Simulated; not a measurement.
# Zone-centre phonons of Si at 7 GPa: input and output

The calculation used DFT PBEsol, scalar-relativistic, plane waves, PAW.

Launched with:
```bash
dft run input.yaml --threads 1 --pin off --max-ram 3072MiB --backend cpu --events-out ev --progress --plain --runs-dir out
```

Input (bare energies are in eV):
```yaml
crystal:
  lattice:
    - [3.7405139836, 0.0, 0.0]
    - [-1.8702569918, 3.239380133, 0.0]
    - [0.0, 0.0, 6.1959536675]
  atoms:
    - { symbol: Si, position: [0.3333333333, 0.6666666667, 0.0633065076] }
    - { symbol: Si, position: [0.6666666667, 0.3333333333, 0.5633065076] }
    - { symbol: Si, position: [0.3333333333, 0.6666666667, 0.4366934924] }
    - { symbol: Si, position: [0.6666666667, 0.3333333333, 0.9366934924] }
basis:
  ecutwfc: 420
kpoints:
  mp_grid: { grid: [12, 12, 6] }
hamiltonian:
  xc: pbesol
scf:
  occupations: { method: gaussian, width: 0.01 }
output:
  eigenvalues: true
phonons:
  method: dfpt
  eigenvectors: true
```

Results section of the output:
```
--- Phonons (Γ-DFPT): 2 representative perturbations + reference, on 242 of 864 k-points (Σ response iterations 6) ---
  k mesh reduced under 2 symmetry operations, with k and −k counted as one. Each operation leaves every solved perturbation unchanged. A smaller set is not used because it would not reduce the number of displacements ...
  ASR residual: 6.732e-5 → 0.000e0 eV/Å²; symmetrization residual: 6.604e-7 eV/Å²
  ASR residual per site (eV/Å²): 6.73e-5 6.73e-5 6.73e-5 6.73e-5
  Γ frequencies (cm⁻¹): 0.00 0.00 0.00 73.99 73.99 377.94 455.13 527.24 527.24 536.12 536.12 538.02
  non-analytic LO–TO correction: not included (Born effective charges unavailable; polar crystals: no LO–TO splitting at Γ)
```

Time: 53 s on 1 thread of Arm Neoverse V1, with other jobs on the host, peak memory 1 GiB.

Other phases may be more stable at this pressure. The bands were filled as in an insulator; under compression the gap may have closed between mesh points.

This form isn't the element's structure at ambient conditions.